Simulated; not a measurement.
Crystal: CaHCl.

```
Ca Cl H
1.0
     3.85100    0.00000    0.00000
     0.00000    3.85100    0.00000
     0.00000    0.00000    6.86100
Ca Cl H
2 2 2
Cartesian
  1.9255 0.0000 5.8593
  0.0000 1.9255 1.0017
  1.9255 0.0000 2.0926
  0.0000 1.9255 4.7684
  1.9255 1.9255 0.0000
  0.0000 0.0000 0.0000
```

Base run:

- Program: an electronic-structure code
- Functional: PBEsol
- Potentials or basis: all-electron LAPW, scalar-relativistic
- Cutoff: 185 eV (chosen from the basis error)
- Basis error allowed: 0.002 eV/atom
- k mesh: 7 × 7 × 4
- Occupations: fermi-dirac, width 0.05 eV
- Spin: no spin polarisation

Its results: band gap on the k mesh 4.19 eV, direct; pressure 1.6 GPa; largest force 1.105 eV/Å.

Question: The run is repeated on the same cell with these changes: functional from PBEsol to LDA. What comes out?

Answer: Band gap on the k mesh 4.07 eV, direct; pressure -0.7 GPa; largest force 1.059 eV/Å.

LDA binds more tightly than PBEsol, so the same cell stands under less pressure.

Caveats: forces of over 1 eV/Å show positions far from the minimum, so gaps and moduli don't describe the material at rest.

Wall-clock times with 6 atoms in the input: LDA band structure, 13 s; PBEsol band structure, 14 s. They ran on 4 threads of Intel Xeon at 2.5 GHz (Skylake/Cascade Lake). This isn't a like-for-like benchmark. The hosts were shared, and the program was a development build.
